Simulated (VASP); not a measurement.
The system is BaSn5.

```
Ba Sn
1.0
     5.38735    0.00000    0.00000
    -2.69367    4.66558    0.00000
     0.00000    0.00000    7.31306
Ba Sn
1 5
Direct
  0.00000 0.00000 0.50000
  0.66667 0.33333 0.79599
  0.00000 0.00000 0.00000
  0.66667 0.33333 0.20401
  0.33333 0.66667 0.20401
  0.33333 0.66667 0.79599
```

The cell is a database's computed one.

- Program: VASP 6.6.1
- Task: relaxation of cell and atoms
- Functional: PBE
- Potentials or basis: VASP PAW PBE potentials, release 64 (Ba_sv, Sn_d)
- Cutoff: 600 eV
- k mesh: 9 × 9 × 5
- Occupations: methfessel-paxton, width 0.1 eV
- Spin: no spin polarisation

At the start: pressure 0.7 GPa; volume 30.64 Å³/atom.

Question: How do energy, volume and symmetry change on relaxing?

Answer: Over 7 steps the energy falls by 2.6 meV/atom and the volume is 30.94 Å³/atom (+1.0 %); space group P6/mmm (No. 191, to 0.05 Å).

The path:
```csv
step,energy change (eV),largest force (eV/Å),pressure (GPa),volume (Å³)
1,0.0000,0.0470,0.71,183.81
2,-0.0120,0.0316,-0.19,187.46
3,-0.0121,0.0338,-0.12,187.21
4,-0.0132,0.0494,-0.06,186.75
5,-0.0136,0.0668,0.02,186.29
6,-0.0146,0.0447,0.02,186.07
7,-0.0154,0.0008,0.01,185.61
```

Final structure:
```xyz
6
Lattice="5.4418 0.0000 0.0000 -2.7209 4.7127 0.0000 0.0000 0.0000 7.2376" Properties=species:S:1:pos:R:3 pbc="T T T"
Ba    0.0000    0.0000    3.6188
Sn    2.7209    1.5709    5.7412
Sn    0.0000    0.0000    0.0000
Sn    2.7209    1.5709    1.4965
Sn    0.0000    3.1418    1.4965
Sn    0.0000    3.1418    5.7412
```

Cost: the PBE cell relaxation behind this (6 atoms in its input) took 11 min of wall time on 2 MPI ranks of Intel Xeon Platinum 8375C (Ice Lake). Launch command: `mpirun -np 2 vasp_std > vasp.out`. The host was shared, so the time is rough.
